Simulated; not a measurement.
# Zinc, hcp under r²SCAN: testing the Gaussian smearing

A convergence test of the Gaussian smearing width. The geometry was relaxed under r²SCAN beforehand and stays fixed; 7 values are run, from 0.01 to 1.0 eV. Wanted are the values from which on the energy stays within 10 and 1 meV/atom, and the pressure within 0.5 GPa, of the narrowest run. Within the series other settings stay. Spin polarisation is left out.

Program: an electronic-structure code. Level of theory: DFT r²SCAN, plane waves with PAW, scalar-relativistic. These are calculated values, not measurements.

### 1 Starting point

The structure is hexagonal, space group P6_3/mmc (No. 194). Conventional cell: a = 2.619 Å, b = 2.619 Å, c = 4.839 Å, α = 90.00°, β = 90.00°, γ = 120.00°. Zn (site symmetry -6m2) has 12 Zn at 2.62 to 2.85 Å as nearest neighbours.

As a file:

```
CELL_PARAMETERS angstrom
2.61873 0.00000 0.00000
-1.30936 2.26788 0.00000
0.00000 0.00000 4.83890
ATOMIC_POSITIONS crystal
Zn 0.33333 0.66667 0.25000
Zn 0.66667 0.33333 0.75000
```

### 2 Width 0.01 eV

The run at 0.01 eV.

File input.yaml:

```yaml
crystal:
  lattice:
    - [2.6187264646, 0.0, 0.0]
    - [-1.3093632323, 2.2678836439, 0.0]
    - [0.0, 0.0, 4.8388970683]
  atoms:
    - { symbol: Zn, position: [0.3333333333, 0.6666666667, 0.25] }
    - { symbol: Zn, position: [0.6666666667, 0.3333333333, 0.75] }
hamiltonian:
  xc: r2scan
  pseudopotentials:
    kind: paw
    paw:
      Zn: "pseudopotentials/Zn.paw"
basis:
  ecutwfc: 500
  fft_grid_basis: typed
kpoints:
  mp_grid: { grid: [14, 14, 7], shift: [0, 0, 0] }
magnetization:
  spin_polarized: false
scf:
  occupations: { method: gaussian, width: 0.01 }
  lower_state_search: "off"
output:
  stress: true
```

Launch:

```
$ dft run input.yaml --threads 2 --pin off --max-ram 5120MiB --backend cpu --events-out ev --progress --plain --runs-dir out
```

### 3 Width 0.03 eV

The run at 0.03 eV.

Edit input.yaml of step 2 so:

```diff
@@ -22,3 +22,3 @@
 scf:
-  occupations: { method: gaussian, width: 0.01 }
+  occupations: { method: gaussian, width: 0.03 }
   lower_state_search: "off"
```

### 4 Width 0.1 eV

The run at 0.1 eV.

Edit input.yaml of step 3 so:

```diff
@@ -22,3 +22,3 @@
 scf:
-  occupations: { method: gaussian, width: 0.03 }
+  occupations: { method: gaussian, width: 0.1 }
   lower_state_search: "off"
```

### 5 Width 0.2 eV

The run at 0.2 eV.

Edit input.yaml of step 4 so:

```diff
@@ -22,3 +22,3 @@
 scf:
-  occupations: { method: gaussian, width: 0.1 }
+  occupations: { method: gaussian, width: 0.2 }
   lower_state_search: "off"
```

### 6 Width 0.3 eV

The run at 0.3 eV.

Edit input.yaml of step 5 so:

```diff
@@ -22,3 +22,3 @@
 scf:
-  occupations: { method: gaussian, width: 0.2 }
+  occupations: { method: gaussian, width: 0.3 }
   lower_state_search: "off"
```

### 7 Width 0.6 eV

The run at 0.6 eV.

Edit input.yaml of step 6 so:

```diff
@@ -22,3 +22,3 @@
 scf:
-  occupations: { method: gaussian, width: 0.3 }
+  occupations: { method: gaussian, width: 0.6 }
   lower_state_search: "off"
```

### 8 Width 1.0 eV

The run at 1.0 eV.

Edit input.yaml of step 7 so:

```diff
@@ -22,3 +22,3 @@
 scf:
-  occupations: { method: gaussian, width: 0.6 }
+  occupations: { method: gaussian, width: 1.0 }
   lower_state_search: "off"
```

(Steps that only read results are left out.)

What does the calculation give?

As calculated:

| quantity | value |
| --- | --- |
| E(σ → 0) stays within 10 meV/atom of 0.01 eV | up to 1.0 eV |
| E(σ → 0) stays within 1 meV/atom | up to 0.6 eV |
| pressure stays within 0.5 GPa | up to 0.6 eV |
| pressure at 0.01 eV | -0.01 GPa |
| energy of a separate run on a finer mesh (23×23×11) | -2.0 meV/atom from 0.01 eV |

**Reading.** At 1.0 eV the energy differs by +1.6 meV/atom and the pressure by +0.7 GPa. The free energy F moves by -54.4 meV/atom over the range, and the estimate for σ → 0 by +1.6. In theory F falls as the square of the width under this scheme, but here the ratio is not steady: the mesh at narrow widths, or a density of states that varies over the wide ones, can both cause that. The mesh (14×14×7) is fixed, so the narrowest widths carry a k-point error of their own. The yardstick itself is unsettled by 2.0 meV/atom against the finer mesh, so the thresholds above hold only within this series, and wider smearing, which averages over more states, can land nearer the fine-mesh value than the narrowest does. The cell taken over is 6 % smaller than the measured one (15.21 Å³/atom, COD).

**Sources of the measured values.**

Zinc: structure, compression and core levels

Zinc is a hexagonal close-packed metal whose cell is stretched along $c$, so that bonding within the basal layers is stronger than between them. The anisotropy shows in the linear thermal expansion at 6.2 GPa, $15\times10^{-6}$ K$^{-1}$ along $a$ and $65\times10^{-6}$ K$^{-1}$ along $c$, from synchrotron diffraction on foil in a diamond-anvil cell with NaCl as medium [1]; the source finds both close to ambient-pressure values [1].

Compression reduces $c/a$. At room temperature the ratio falls to $\sqrt{3}$ near 10 GPa; at 600 K this takes 10.4 GPa [1]. This is the proposed isomorphic change from hcp to hcp′, with no discernible jump in volume [1]. A third-order Birch-Murnaghan fit to room-temperature data spanning both regimes gives $V_0 = 30.6 \pm 0.1$ Å$^3$ for the two-atom cell, $B_0 = 63 \pm 2$ GPa and $B_0' = 5.6 \pm 0.4$ [1]. Thermal expansion makes this volume roughly 2% larger than that of a static lattice, and the bulk modulus correspondingly lower.

Photoemission puts the Zn $2p_{3/2}$ level of a sputtered zinc film at 1021.8 eV [2]. The L$_3$ absorption edge of a 309 nm evaporated film, read at half the slope, lies at 1021.0 eV [4]. The L$_2$ edge from the same spectrum, 1048.0 eV [4], is doubtful: it implies a $2p$ splitting of 27.0 eV, against the usual 23 eV or so.

For ten monolayers of zinc on n-type GaP(100) at 298 K, the $3d$ peak lies at $-10.6 \pm 0.1$ eV relative to the Fermi level, with its spin-orbit components unresolved [3]; this describes a supported overlayer, not bulk zinc.

Sources

[1] "High-pressure high-temperature phase diagram of zinc" (2018, arXiv:1806.09412)
[2] "Zn1−xTex Ovonic Threshold Switching Device Performance and its Correlation to Material Parameters" (2018, doi:10.1038/s41598-018-30207-0)
[3] "Ultrafast time-resolved extreme ultraviolet (XUV) photoelectron spectroscopy of hole transfer in a Zn/n-GaP Schottky junction" (2018, doi:10.1063/1.5046776)
[4] "Demonstration of Near Edge X-ray Absorption Fine Structure Spectroscopy of Transition Metals Using Xe/He Double Stream Gas Puff Target Soft X-ray Source" (2021, doi:10.3390/ma14237337)

Timing: 8 timed runs behind this (inputs of 2 atoms) needed 2.6 to 7.8 s of wall time each (median 2.6 s), on 2 threads of Arm Neoverse V2. The hosts were shared with other jobs. The program was a development build.
